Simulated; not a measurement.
A relaxed cell of ZrS3 is given with its symmetry left out. It was relaxed at this level from a Materials Project cell.

All numbers below come from DFT PBE, scalar-relativistic, plane waves, PAW. Cutoff 420 eV, Γ-centred mesh, Gaussian smearing, no spin polarisation.

```
Zr S
1.0
     5.19397    0.00000    0.00000
     0.00000    3.64971    0.00000
    -1.06551    0.00000    9.79169
Zr S
2 6
Direct
  0.27911 0.75000 0.64137
  0.72089 0.25000 0.35863
  0.88896 0.75000 0.19838
  0.11104 0.25000 0.80162
  0.23966 0.25000 0.45018
  0.76034 0.75000 0.54982
  0.51217 0.25000 0.80224
  0.48783 0.75000 0.19776
```

The zero of energy is the elements' standard structures at the same level; no fitted shifts are applied.

Question: What space group does it have?

Answer: P2_1/m (No. 11). Conventional cell: a = 5.194 Å, b = 3.650 Å, c = 9.849 Å, β = 96.2°. Around Zr lie 8 S at 2.61–2.75 Å; around S on its first site lie 1 S at 2.08 Å and 2 Zr at 2.62 Å; S on its second site has 4 Zr at 2.61–2.75 Å; S on its third site is surrounded by 1 S at 2.08 Å and 2 Zr at 2.63 Å.

Question: How far does it lie from the elements in energy?

Answer: −1.236 eV/atom. A negative formation energy is needed for stability but isn't enough: competing phases decide.

Question: Is it a metal?

Answer: No, the gap on the 6×8×4 mesh is 1.14 eV.

The last run used a 6×8×4 mesh (in the run's order of axes) for its 8-atom cell and Gaussian smearing of 0.02 eV. No dispersion correction is applied, so the spacing and binding between layers, chains or molecules are poorly described. Kohn–Sham gaps at this level usually fall short of measured ones. The reference form of S is held partly by dispersion forces, which this level lacks. A later test with randomly moved atoms came back to the same energy, though modes that don't fit the test's cell weren't probed.

Wall times with 8 atoms in the input, where recorded: PBE single point, 7.8 s; PBE cell relaxation (2 runs), 64 s to 4.6 min each. They ran on one thread of Arm Neoverse V2. Launch command: `dft run input.yaml --threads 1 --pin off --max-ram 2560MiB --backend cpu --events-out ev --progress --plain --runs-dir out`. This isn't a like-for-like benchmark. The hosts were shared, and the program was a development build.
